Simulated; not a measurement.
NbRh under strain

Theory: DFT PBE, scalar-relativistic, plane waves, PAW. (420 eV cutoff, 14×14×12 k-mesh, Gaussian smearing of 0.10 eV, no spin polarisation)

Starting point, cell and atoms relaxed:

```xyz
2
Lattice="2.8630 0.0000 0.0000 0.0000 2.8630 0.0000 0.0000 0.0000 3.8736" Properties=species:S:1:pos:R:3 pbc="T T T"
Nb    0.0000    0.0000    0.0000
Rh    1.4315    1.4315    1.9368
```

Deformation: shear that moves c along a by the strain times its height over the a-b plane, the cell held and the atoms relaxed, all within the symmetry that the strain leaves. Energies are extrapolated to zero smearing.

(1) Give the structure at +3.0 %.

Results:

(1)
```xyz
2
Lattice="2.8630 0.0000 0.0000 0.0000 2.8630 0.0000 0.1162 0.0000 3.8736" Properties=species:S:1:pos:R:3 pbc="T T T"
Nb    0.0000    0.0000    0.0000
Rh    1.4896    1.4315    1.9368
```
Space group P2/m (10), 4.3 meV/atom over the relaxed crystal.

Time and hardware: 6 of the runs behind this (PBE single point; inputs of 2 atoms) took 5.1 to 5.2 s of wall time each (median 5.1 s), on one thread (processor not recorded). The program was a development build.
